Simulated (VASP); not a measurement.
## VH2: single point with PBE

The system is VH2.

```xyz
3
Lattice="0.0000 2.1355 2.1355 2.1355 0.0000 2.1355 2.1355 2.1355 0.0000" Properties=species:S:1:pos:R:3 pbc="T T T"
V     0.0000    0.0000    0.0000
H     3.2032    3.2032    3.2032
H     1.0677    1.0677    1.0677
```

```
Program                : VASP 6.6.1
Task                   : single point
Functional             : PBE
Potentials or basis    : VASP PAW PBE potentials, release 64 (V_sv, H)
Cutoff                 : 520 eV
k mesh                 : 11 × 11 × 11
Occupations            : fermi-dirac, width 0.05 eV
Spin                   : collinear spin, ferromagnetic start
Starting moments       : [3.5, 0.0, 0.0] μB
Further INCAR settings : ALGO = Normal; EDIFF = 1e-07; NBANDS = 18
```

```json
{"Pressure": "-6.8 GPa", "Band gap on the k mesh": "none (metal or under the smearing width)", "Net moment": "0.00 μB per cell", "Valence electrons inside the program's atomic spheres": "V 11.57; H 0.60"}
```

Levels at points of the mesh, in eV from the Fermi level:
Spin up:
```tsv
k point	band 4	band 5	band 6	band 7	band 8	band 9	band 10	band 11	band 12	band 13
(0.00, 0.00, 0.00)	-38.30	-11.33	-0.95	-0.95	-0.95	0.70	0.70	1.03	15.63	17.10
```
Spin down:
| k point | band 6 | band 7 | band 8 | band 9 | band 10 | band 11 |
| --- | --- | --- | --- | --- | --- | --- |
| (0.00, 0.00, 0.00) | -0.95 | -0.95 | -0.95 | 0.71 | 0.71 | 1.03 |

Wall time 28 s on 1 thread of AMD EPYC 9R14 (Zen 4), with other jobs on the host, peak memory 0.13 GiB.
